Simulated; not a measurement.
SrGaSiH, DFT, PBEsol, PAW with the program's default frozen-core files, scalar-relativistic, run on 1 thread of Arm Neoverse V1 on a shared host.

The cell comes from COD entry 4124020, which wasn't checked; take it as a given geometry. The listed cell was then made from it by scaling, straining or moving an atom.

Command: `dft run input.yaml --threads 1 --pin off --max-ram 4096MiB --backend cpu --events-out ev --progress --plain --runs-dir out`

```yaml
crystal:
  lattice:
    - [4.2718615612, 0.0, 0.0]
    - [-2.1359307806, 3.6995406334, 0.0]
    - [0.0, 0.0, 5.0025]
  atoms:
    - { symbol: Sr, position: [0.0, 0.0, 0.0] }
    - { symbol: Ga, position: [0.6666666667, 0.3333333333, 0.5494] }
    - { symbol: Si, position: [0.3333333333, 0.6666666667, 0.4444] }
    - { symbol: H, position: [0.6666666667, 0.3333333333, 0.9031] }
kpoints:
  mp_grid: { grid: [7, 7, 5] }
scf:
  occupations: { method: fermi_dirac, width: 0.02 }
hamiltonian:
  xc: pbesol
  pseudopotentials: { kind: paw }
output:
  forces: true
  stress: true
  eigenvalues: true
  efg: { contact_densities: true }
```

How large is the problem that the program sets up?

32 irreducible k-points, 1523 plane waves at Γ, 18 bands.

Estimate the wall time and the peak memory.

7.8 s of wall time for 7 SCF iterations, with a peak of 0.41 GiB. Times on shared machines scatter by tens of per cent.

And the same cell and mesh by crystal-made all-electron datasets, asked for forces, stress, eigenvalues, efg, on the same hardware?

17 s, peak memory 0.68 GiB.
